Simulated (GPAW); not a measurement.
Runs of GPAW 26.7.0 on TaC. The structure is cubic, space group Fm-3m (No. 225). Conventional cell: a = 4.446 Å, b = 4.446 Å, c = 4.446 Å, α = 90.00°, β = 90.00°, γ = 90.00°. Around Ta (site symmetry m-3m) lie 6 C at 2.22 Å. Around C (site symmetry m-3m) lie 6 Ta at 2.22 Å. 

| level | potentials or basis | cell | optimizer | fmax | max steps | target pressure | gap on the mesh (eV) | pressure (GPa) | relaxed volume (Å³/atom) |
| --- | --- | --- | --- | --- | --- | --- | --- | --- | --- |
| PBEsol+D4 | PAW data sets generated in the run's folder for this functional, pw | relaxed | BFGS | 0.01 eV/Å | 60 | - | none | 0.0 | 10.87 |
| RPBE+D4 | the program's PAW data sets (release 1.2.1) made for this functional, pw | relaxed to 10 GPa | LBFGS | 0.02 eV/Å | 60 | 10 GPa | none | 10.1 | - |
| revPBE+D4 | the program's PAW data sets (release 1.2.1) made for this functional, pw | relaxed to 20 GPa | BFGS | 0.01 eV/Å | 40 | 20 GPa | none | 20.0 | - |
| PBE+D4 | GPAW PAW data sets (gpaw-data 1.2.1), pw | relaxed | BFGS | 0.05 eV/Å | 60 | - | none | 0.0 | 11.08 |
| RPBE+D3(BJ) | the program's PAW data sets (release 1.2.1) made for this functional, pw | relaxed to 20 GPa | BFGS | 0.05 eV/Å | 40 | 20 GPa | none | 19.8 | - |
| PBEsol+D3(BJ) | PAW data sets generated in the run's folder for this functional, pw | relaxed | BFGS | 0.05 eV/Å | 100 | - | none | 0.1 | 10.73 |
| revPBE+D3(BJ) | the program's PAW data sets (release 1.2.1) made for this functional, pw | relaxed | FIRE | 0.01 eV/Å | 40 | - | none | -0.1 | (a) |

Alike in all rows: task relaxation of cell and atoms; no spin polarisation; k mesh 10 × 10 × 10; cutoff (eV) 800; smearing fermi-dirac 0.05 eV.

Fill in the values left out.

(a) 10.92.

Caveats: the real-space grid changes only in steps as the cell moves; pairwise dispersion overbinds metals, which lowers pressure and volume.

A k mesh can miss the band edges, and the runs leave out spin-orbit coupling on Ta.

A gap of «none» marks a metal or a gap under the smearing width.

Wall times with 2 atoms in the input: PBEsol+D3(BJ) cell relaxation, 67 s; RPBE+D3(BJ) cell relaxation, 70 s; RPBE+D4 cell relaxation, 2.2 min; PBE+D4 cell relaxation, 2.2 min; PBEsol+D4 cell relaxation, 2.3 min; revPBE+D3(BJ) cell relaxation, 2.4 min; revPBE+D4 cell relaxation, 2.7 min. They ran on one thread of Arm Neoverse V1. Each time covers all that its run computed. The hosts were shared with other jobs, which can slow a run.
